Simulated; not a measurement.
Geometry optimisation: input, command and trajectory.

```yaml
crystal:
  lattice:
    - [2.0130003733, 1.1622063074, 6.831]
    - [-2.0130003733, 1.1622063074, 6.831]
    - [0.0, -2.3244126148, 6.831]
  atoms:
    - { symbol: Ba, position: [0.24004, 0.24004, 0.24004] }
    - { symbol: Ba, position: [0.75996, 0.75996, 0.75996] }
    - { symbol: H, position: [0.0, 0.0, 0.0] }
    - { symbol: "N", position: [0.5, 0.5, 0.5] }
basis:
  ecutwfc: 420
kpoints:
  mp_grid: { grid: [9, 9, 9] }
hamiltonian:
  xc: pbe
scf:
  occupations: { method: gaussian, width: 0.02 }
output:
  forces: true
  stress: true
  eigenvalues: true
relax:
  adjacent_minimum: "off"
  f_tol: 0.01
  max_steps: 40
```

```bash
dft run input.yaml --threads 1 --pin off --max-ram 2560MiB --backend cpu --events-out ev --progress --plain --runs-dir out
```

The calculation used DFT PBE, scalar-relativistic, plane waves, PAW.

Of 3 frames 3 are shown, positions in Å and forces in eV/Å; the SCF threshold varies from step to step. The mark taken_back stands on steps that the optimiser undid.

```xyz
4
Lattice="2.0130 1.1622 6.8310 -2.0130 1.1622 6.8310 0.0000 -2.3244 6.8310" Properties=species:S:1:pos:R:3:forces:R:3 pbc="T T T" step=1 free_energy_over_end_meV_per_atom=0.12
Ba    0.0000    0.0000    4.9191    0.0000    0.0000   -0.0689
Ba    0.0000    0.0000   15.5739    0.0000    0.0000    0.0689
H     0.0000    0.0000    0.0000    0.0000    0.0000    0.0000
N     0.0000    0.0000   10.2465    0.0000    0.0000    0.0000
4
Lattice="2.0130 1.1622 6.8310 -2.0130 1.1622 6.8310 0.0000 -2.3244 6.8310" Properties=species:S:1:pos:R:3:forces:R:3 pbc="T T T" step=2 free_energy_over_end_meV_per_atom=4.26 taken_back
Ba    0.0000    0.0000    4.8715    0.0000    0.0000    0.4167
Ba    0.0000    0.0000   15.6215    0.0000    0.0000   -0.4167
H     0.0000    0.0000    0.0000    0.0000    0.0000    0.0000
N     0.0000    0.0000   10.2465    0.0000    0.0000    0.0000
4
Lattice="2.0130 1.1622 6.8310 -2.0130 1.1622 6.8310 0.0000 -2.3244 6.8310" Properties=species:S:1:pos:R:3:forces:R:3 pbc="T T T" step=3 free_energy_over_end_meV_per_atom=0.00
Ba    0.0000    0.0000    4.9123    0.0000    0.0000    0.0001
Ba    0.0000    0.0000   15.5807    0.0000    0.0000   -0.0001
H     0.0000    0.0000    0.0000    0.0000    0.0000    0.0000
N     0.0000    0.0000   10.2465    0.0000    0.0000    0.0000
```

Time: 21 s on 1 thread of Arm Neoverse V2, on a shared host, peak memory 0.42 GiB.